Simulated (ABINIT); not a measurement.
Here is an ABINIT 10.8.3 (patched build) calculation.

Contents of run.abi:

```
# Pseudopotentials
pp_dirpath "./"
pseudos "Rh.GGA_PBE-JTH.xml, Nb.GGA_PBE-JTH.xml"

# Structure
acell 5.3706016462 5.3706016462 49.9397922955
rprim
     1.0000000000     0.0000000000     0.0000000000
     0.0000000000     1.0000000000     0.0000000000
     0.0000000000     0.0000000000     1.0000000000
ntypat 2
znucl 45 41
natom 7
typat 1 2 1 2 1 2 1
xcart
     1.4210000000     1.4210000000     7.5000000000
     0.0000000000     0.0000000000     9.4045000000
     1.4210000000     1.4210000000    11.3090000000
     0.0000000000     0.0000000000    13.2135000000
     1.4210000000     1.4210000000    15.1180000000
     0.0000000000     0.0000000000    17.0225000000
     1.4210000000     1.4210000000    18.9270000000 Angstrom
chkprim 0
chksymtnons 0
tolsym 1.0e-6

# Plane-wave basis
ecut 16.0
pawecutdg 32.0
pawxcdev 0

# k points
kptopt 1
ngkpt 9 9 1
nshiftk 1
shiftk 0.0 0.0 0.0

# Exchange and correlation
ixc 11

# Bands and occupations
nband 65
occopt 3
tsmear 0.00183747

# SCF cycle
nstep 120
tolvrs 1.0e-9

# Output
iomode 3
prtwf 0
prteig 0
prtebands 0
prtden 1
prtvha 1
prtvclmb 1
prtpot 1
```

Potentials or basis: JTH PAW PBE v2.0.

The run is started by

```console
$ mpirun --bind-to none -np 4 abinit run.abi > log 2>&1
```

Problem. Estimate the work function.

Solution. 4.42 eV.

Problem. What does it give for the largest force?

Solution. 1.076 eV/Å.

Problem. Estimate the band gap on the k mesh.

Solution. None (metal or under the smearing width).

Forces on the atoms (eV/Å):
```
Rh   0.000  0.000  0.666
Nb   0.000  0.000 -1.076
Rh   0.000  0.000  0.089
Nb   0.000  0.000  0.000
Rh   0.000  0.000 -0.089
Nb   0.000  0.000  1.076
Rh   0.000  0.000 -0.666
```

The ABINIT run behind this took 3.5 min (wall time) on 4 MPI ranks of Arm Neoverse V2. The host was shared with other jobs, which can slow a run.
